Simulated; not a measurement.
Cell and atoms are relaxed with the symmetry kept. Start:

```
Ta S
1.0
     1.65813    0.95732   11.63317
    -1.65813    0.95732   11.63317
     0.00000   -1.91464   11.63317
Ta S
2 4
Direct
  0.08300 0.08300 0.08300
  0.91728 0.91728 0.91728
  0.37198 0.37198 0.37198
  0.53924 0.53924 0.53924
  0.79405 0.79405 0.79405
  0.62845 0.62845 0.62845
```

All numbers below come from an electronic-structure code, DFT PBE+D3(BJ), scalar-relativistic, plane waves, PAW.

Plane waves to 420 eV, a k mesh through Γ of 12×12×12 on the computed 6-atom cell and Gaussian smearing (0.10 eV); no spin polarisation.

Question: What does it relax to?

Answer: The volume stays the same within 0.01 Å³/atom to 18.47 Å³/atom, and the energy changes by under 0.1 meV/atom. Final structure:
Space group R3m:H (No. 160). a = 3.316 Å, b = 3.316 Å, c = 34.900 Å, α = 90.00°, β = 90.00°, γ = 120.00°
| atom | site | symmetry | x | y | z |
| --- | --- | --- | --- | --- | --- |
| Ta | 3a | 3m | 0.6667 | 0.3333 | 0.2503 |
| Ta | 3a | 3m | 0.0000 | 0.0000 | 0.0827 |
| S | 3a | 3m | 0.3333 | 0.6667 | 0.2947 |
| S | 3a | 3m | 0.3333 | 0.6667 | 0.1274 |
| S | 3a | 3m | 0.0000 | 0.0000 | 0.2060 |
| S | 3a | 3m | 0.3333 | 0.6667 | 0.0382 |

Spin–orbit coupling is left out, which can shift energies with elements as heavy as these.

This form isn't the usual stable structure of the compound.

Time and hardware: a run of the PBE+D3(BJ) cell relaxation behind this (6 atoms in its input) took 2.1 min of wall time on one thread of Arm Neoverse V1. Command: `dft run input.yaml --threads 1 --pin off --max-ram 2560MiB --backend cpu --events-out ev --progress --plain --runs-dir out`. The host was shared, so the time is rough. The program was a development build.
